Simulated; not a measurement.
LaN: computed DOS

```
La N
1.0
     0.00000    2.64500    2.64500
     2.64500    0.00000    2.64500
     2.64500    2.64500    0.00000
La N
1 1
Direct
  0.00000 0.00000 0.00000
  0.50000 0.50000 0.50000
```

The cell is COD entry 1537959, as deposited and not checked against the literature; nothing was relaxed.

Spin–orbit coupling is left out, though it moves levels of the heavy atoms by tenths of an eV or more.

Level of theory: DFT, PBE, all-electron LAPW, scalar-relativistic.

Numerical set-up: a Γ-centred 8×8×8 k mesh, Fermi–Dirac smearing of 0.01 eV, basis error target 1 meV/atom, no spin polarisation.

States per eV and cell, averaged over 0.4 eV, from -12.2 to 2.4 eV, with energies (bin centres) from the Fermi level; empty bins are left out. The partial columns, the largest 5 alone, are projections on Löwdin-orthogonalised atomic shells (those that the program's projection atoms carry: the occupied ones and, for some elements, an empty d or f shell; other empty shells have no column), summed over atoms of an element. Weights on diffuse s and p shells depend on that basis and aren't pure angular character.

```tsv
E (eV)	total	N 2p	La 5d	N 2s	La 4f	La 5p
-12.1	0.01	0.00	0.00	0.01	0.00	0.00
-11.7	0.31	0.00	0.07	0.20	0.00	0.03
-11.3	0.99	0.00	0.15	0.63	0.00	0.15
-10.9	1.99	0.01	0.21	1.29	0.02	0.38
-10.5	1.51	0.00	0.10	1.02	0.02	0.31
-10.1	0.20	0.00	0.01	0.14	0.00	0.04
-2.9	0.16	0.08	0.06	0.00	0.00	0.00
-2.5	0.97	0.53	0.30	0.00	0.01	0.01
-2.1	1.97	1.18	0.51	0.01	0.05	0.03
-1.7	3.06	1.99	0.83	0.02	0.07	0.05
-1.3	2.66	1.78	0.64	0.02	0.09	0.08
-0.9	3.55	2.42	0.74	0.02	0.16	0.16
-0.5	2.36	1.68	0.39	0.01	0.11	0.14
-0.1	0.27	0.19	0.05	0.00	0.00	0.02
0.3	0.08	0.02	0.05	0.00	0.00	0.00
0.7	0.26	0.04	0.19	0.00	0.02	0.00
1.1	0.42	0.06	0.30	0.00	0.06	0.00
1.5	0.59	0.07	0.39	0.00	0.12	0.00
1.9	1.02	0.09	0.62	0.00	0.29	0.00
2.3	1.32	0.11	0.66	0.00	0.52	0.01
```

Where is the centre of the filled La 5d states between -14 eV and the top of the filled states?

-2.74 eV from the Fermi level.

The run behind this (2 atoms in its input) took 10 s of wall time on one thread (processor not recorded). The program was a development build.
